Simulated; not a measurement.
**An input for C**

System: C, an experimental structure (space group Fd-3m); the cell holds 2 atoms. Source: COD entry 9012298; it may be a high-temperature, high-pressure or metastable form.

All numbers below come from DFT, r2SCAN, PAW, plane waves, scalar-relativistic in a development build ahead of 0.2.0.

```yaml
crystal:
  lattice:
    - [0.0, 1.78344, 1.78344]
    - [1.78344, 0.0, 1.78344]
    - [1.78344, 1.78344, 0.0]
  atoms:
    - { symbol: C, position: [0.5, 0.5, 0.5] }
    - { symbol: C, position: [0.75, 0.75, 0.75] }
hamiltonian:
  xc: r2scan
  pseudopotentials: { kind: paw }
basis:
  ecutwfc: 500
kpoints:
  mp_grid: { grid: [12, 12, 12] }
scf:
  occupations: { method: gaussian, width: 0.05 }
  lower_state_search: "off"
  algorithm: density_mixing
  max_iter: 70
  mixing: { algorithm: anderson, ndim: 8, beta: 2.0 }
output:
  forces: true
  stress: true
```

Gaps of semilocal functionals run low against measured ones.

Launched as:
```sh
dft run input.yaml --threads 2 --pin off --max-ram 5120MiB --backend cpu --events-out ev --progress --plain --runs-dir out
```

Machine: 2 threads of Arm Neoverse V2, on a shared host.

**Question.** Does the program run this input?

**Answer.** No, it refuses it: invalid value for `scf.mixing.beta`: must be finite and in (0, 1]; got 2

**Question.** What has to change?

**Answer.** The setting at fault is “Anderson, β 2.0, history 8”: with the default settings (MSR1 mixing, preconditioner none) the same cell converges in 6 iterations, with a gap of 4.37 eV on the k-mesh. Changes that cure it: β lowered to 0.5 (5 iterations).
